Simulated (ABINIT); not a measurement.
**ZrTiN2: band structure with PBEsol**

The system is ZrTiN2.

```
CELL_PARAMETERS angstrom
3.15874 0.00000 0.00000
0.00000 3.15874 0.00000
0.00000 0.00000 4.45966
ATOMIC_POSITIONS crystal
Zr 0.00000 0.00000 0.00000
Ti 0.50000 0.50000 0.50000
N 0.50000 0.50000 0.00000
N 0.00000 0.00000 0.50000
```

The cell comes from a database or a generator and needn't be the stable form of this composition.

```yaml
Program: ABINIT 10.8.3 (patched build)
Task: band structure
Functional: PBEsol
Potentials_or_basis: PseudoDojo NC SR PBEsol v0.4.1 standard
Cutoff: 1143 eV
k_mesh: 8 × 8 × 6
Occupations: fermi-dirac, width 0.05 eV
Spin: no spin polarisation
```

```yaml
Pressure: -9.8 GPa
Band_gap_on_the_k_mesh: none (metal or under the smearing width)
Valence_electrons_inside_the_program's_atomic_spheres: Zr 8.40; Ti 9.47; N 5.19, 5.11
```

Stress tensor (GPa, compression positive):
```
-10.01   0.00   0.00
  0.00 -10.01   0.00
  0.00   0.00  -9.40
```

Levels at the corners of the path, in eV from the Fermi level:
```csv
point,band 16,band 17,band 18,band 19,band 20,band 21
Γ,-2.27,-2.21,-0.48,-0.48,-0.44,0.69
X,-4.04,0.63,1.13,1.36,2.17,2.35
M,-2.95,-2.95,-2.59,1.51,1.92,2.07
Γ,-2.27,-2.21,-0.48,-0.48,-0.44,0.69
Z,-3.11,-2.22,-1.76,0.85,1.35,1.35
R,-5.04,1.36,1.48,1.66,3.42,3.59
A,-4.28,0.55,0.55,1.66,1.66,1.93
Z,-3.11,-2.22,-1.76,0.85,1.35,1.35
```

Wall time 2.7 min on 4 MPI ranks on Arm Neoverse V1, with other jobs on the host, peak memory 0.4 GiB a rank.
